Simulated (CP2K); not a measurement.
Crystal: TaW.

```
W Ta
1.0
     2.81563    0.00000    0.00000
    -0.96495    2.64512    0.00000
     0.00000    0.00000    4.52140
W Ta
1 1
Cartesian
  0.9253 1.3226 2.2607
  0.0000 0.0000 0.0000
```

The cell comes from a database or a generator and needn't be the stable form of this composition.

```yaml
Program: CP2K 2026.2
Task: single point
Functional: PBEsol
Potentials_or_basis: POTENTIAL_UZH W GTH-PBE-q14, Ta GTH-PBE-q13; TZVP-MOLOPT-PBE-GTH basis
Density_cutoff: 6123 eV
k_mesh: 10 × 10 × 6
Occupations: fermi-dirac, width 0.05 eV
Spin: no spin polarisation
```

On this cell: pressure -5.1 GPa; largest force under 0.003 eV/Å; band gap on the k mesh none (metal or under the smearing width).

The same run follows on a disturbed copy (atoms moved at random, drawn with an rms of 0.05 Å):

```
W Ta
1.0
     2.81563    0.00000    0.00000
    -0.96495    2.64512    0.00000
     0.00000    0.00000    4.52140
W Ta
1 1
Direct
  0.50568 0.51184 0.51071
  0.00228 0.00862 0.00728
```

Q: What does the disturbed cell give?

A: The energy (extrapolated to zero smearing) moves by +0.9 meV/atom; pressure -5.0 GPa; largest force 0.206 eV/Å; band gap on the k mesh none (metal or under the smearing width).

Forces in eV/Å, atoms in the order of the input:
```
W   -0.060 -0.081 -0.180
Ta   0.061  0.082  0.179
```

Stress tensor (GPa, compression positive):
```
-5.37  0.55  0.01
 0.55 -4.97  0.01
 0.01  0.01 -4.81
```

Caveats: the potentials were made for another functional, which shifts forces and pressure; the basis of atomic orbitals isn't converged, which shifts pressures, moduli and gaps.

Time and hardware: of two timed runs behind this (PBEsol single point; inputs of 2 atoms), the shorter needed 2 min of wall time and the longer 2.3 min, on one thread of Arm Neoverse V1. Launch command: `OMP_NUM_THREADS=1 cp2k.psmp -i taw_scf.inp -o taw_scf.out`. The hosts were shared, so the times are rough.
